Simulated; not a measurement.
# Levels of theory for WN2 (P6_3/mmc)

All numbers come from a PAW code. No magnetic order and no zero-point or thermal motion.

Structure: a 6-atom cell of WN2 (P6_3/mmc) from a materials database, at its r2SCAN minimum. Space group P6_3/mmc (No. 194), hexagonal; conventional cell a = 2.916 Å, c = 7.747 Å, 9.51 Å³ an atom. W has 6 N at 2.09 Å and 6 W at 2.92 Å; N has 1 N at 1.40 Å and 3 W at 2.09 Å.

Gaps on the r2SCAN cell, each the least over its mesh and the special points:
```csv
level,k mesh,gap (eV),kind,edges,least direct gap (eV)
LDA,12×12×4,1.31,indirect,H → K–Γ (0.20),1.71
PBE,12×12×4,1.28,indirect,H → K–Γ (0.20),1.73
PBE+SOC,12×12×4,1.10,indirect,H → K–Γ (0.20),1.53
r2SCAN,12×12×4,1.41,indirect,H → K–Γ (0.20),1.81
HSE06,6×6×2,1.91,indirect,H → K–Γ (0.20),2.19
DDH-PBE0,6×6×2,1.64,indirect,H → K–Γ (0.20),2.05
PBE0,6×6×2,2.55,indirect,H → K–Γ (0.20),2.85
```
PBE, PBE+SOC: smearing of 0.02 eV; the others have fixed occupations.
Wave cutoffs: 420 eV, 500 eV (r2SCAN).
Points off the special ones are mesh points or PBE's searched band edges, reused at the other levels. Run but not listed, since they were read on a mesh alone, on too coarse a mesh, or into states of the vacuum: LC-ωPBE.

With HSE06 the valence top lies at H and the conduction bottom at K–Γ (0.20 of the way from K), 1.91 eV higher; the smallest vertical gap, at H, is 2.19 eV. Spin-orbit coupling changes the PBE gap by -0.175 eV, to 1.10 eV.

r2SCAN covers 21 % of the step from PBE to HSE06, while HSE06 needs about 7 times r2SCAN's rough cost (on a coarser mesh). For gaps to 0.1 eV, spin-orbit coupling (up to 0.205 eV on PBE's least or direct gap) has to be included. All these functionals give a gap of the same kind, indirect.

r2SCAN (ground state on 9×9×4): The electronic dielectric tensor ε∞ is 15.09 along x and y, 10.30 along z. Born charges, averaged over directions: W +0.43, N -0.21 e. PBE (ground state on 9×9×4): ε∞: 15.55 along x and y, 10.64 along z. Born charges, averaged over directions: W +0.28, N -0.14 e.

On the PBEsol cell (a = 2.902 Å, c = 7.740 Å), with PBEsol: The zone-centre optical frequencies run from 123 to 1137 cm⁻¹, none imaginary (the rest of the zone wasn't tested). The long-range field leaves the highest mode where it is. By the program's warning the force constants, and with them frequencies and ε⁰, aren't converged on this mesh. The clamped-ion dielectric constant comes out as 15.40 along x and y, 10.74 along z. With the ions relaxed, ε⁰ is 15.5 along x and y, 10.8 along z. Born charges, averaged over directions: W +0.24, N -0.12 e.

Only the levels marked +SOC include spin-orbit coupling.

Time and hardware: 13 timed runs behind this needed 2.1 s to 2.2 min of wall time each (median 26 s), on 4 threads of Arm Neoverse V1. Of these: LDA single point (6 atoms), 2.1 s; r2SCAN single point (6 atoms), 6 s; PBEsol relaxation (6 atoms), 13 s; r2SCAN relaxation (6 atoms), 22 s; PBE0 single point (6 atoms), 36 s; PBEsol phonon run, 98 s. Launch command: `dft run input.yaml --threads 4 --pin off --max-ram 5529MiB --backend cpu --events-out ev --progress --plain --runs-dir out`. The times give a sense of scale, and aren't a controlled comparison. The hosts were shared, and the program was a development build.
